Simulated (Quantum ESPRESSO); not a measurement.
SnAs: equation of state with r2SCAN

The system is SnAs.

```xyz
2
Lattice="0.0000 2.8405 2.8405 2.8405 0.0000 2.8405 2.8405 2.8405 0.0000" Properties=species:S:1:pos:R:3 pbc="T T T"
Sn    0.0000    0.0000    0.0000
As    2.8405    2.8405    2.8405
```

```
Program             : Quantum ESPRESSO 7.5
Task                : equation of state
Functional          : r2SCAN
Potentials or basis : SG15 PBE 1.2
Cutoff              : 952 eV
Density cutoff      : 3810 eV
k mesh              : 6 × 6 × 6
Occupations         : fermi-dirac, width 0.05 eV
Spin                : no spin polarisation
```

```json
{
 "Equilibrium volume": "23.69 Å³/atom",
 "Bulk modulus": "70 GPa",
 "Pressure derivative of the bulk modulus": "4.9"
}
```

Energy against volume, from the lowest point:
```csv
volume (Å³/atom),energy (meV/atom)
21.543,50.69
22.002,30.00
22.460,15.19
22.918,5.62
23.377,0.72
23.835,0.00
24.294,3.00
```

All runs of the series together: 20 min on 2 threads of Arm Neoverse V2, with other jobs on the host.

Caveat: the potentials were made for another functional, which shifts forces and pressure. Zero-point motion and thermal expansion aren't in these numbers.
